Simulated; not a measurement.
Crystal: AlRu.

```
CELL_PARAMETERS angstrom
2.99160 0.00000 0.00000
0.00000 2.99160 0.00000
0.00000 0.00000 2.99160
ATOMIC_POSITIONS crystal
Ru 0.50000 0.50000 0.50000
Al 0.00000 0.00000 0.00000
```

Base run:

```yaml
Program: an electronic-structure code
Functional: LDA
Potentials_or_basis: all-electron LAPW, scalar-relativistic
Cutoff: 241 eV (chosen from the basis error)
Basis_error_allowed: 0.001 eV/atom
k_mesh: 9 × 9 × 9
Occupations: fermi-dirac, width 0.05 eV
Spin: no spin polarisation
```

Its results: pressure -8.2 GPa.

**Question.** After a change of settings the same cell gave: pressure 2.5 GPa. Which change was it?
A. functional from LDA to r2SCAN
B. functional from LDA to PBEsol
C. functional from LDA to PBE

**Answer.** C.

PBE binds less tightly than LDA, so the same cell stands under more pressure.

Timing: 4 timed runs behind this (inputs of 2 atoms) took 11 to 25 s of wall time each, on one thread of AMD EPYC 7R43 (Zen 3) or Intel Xeon at 2.5 GHz (Skylake/Cascade Lake). The hosts were shared, so the times are rough. The program was a development build.
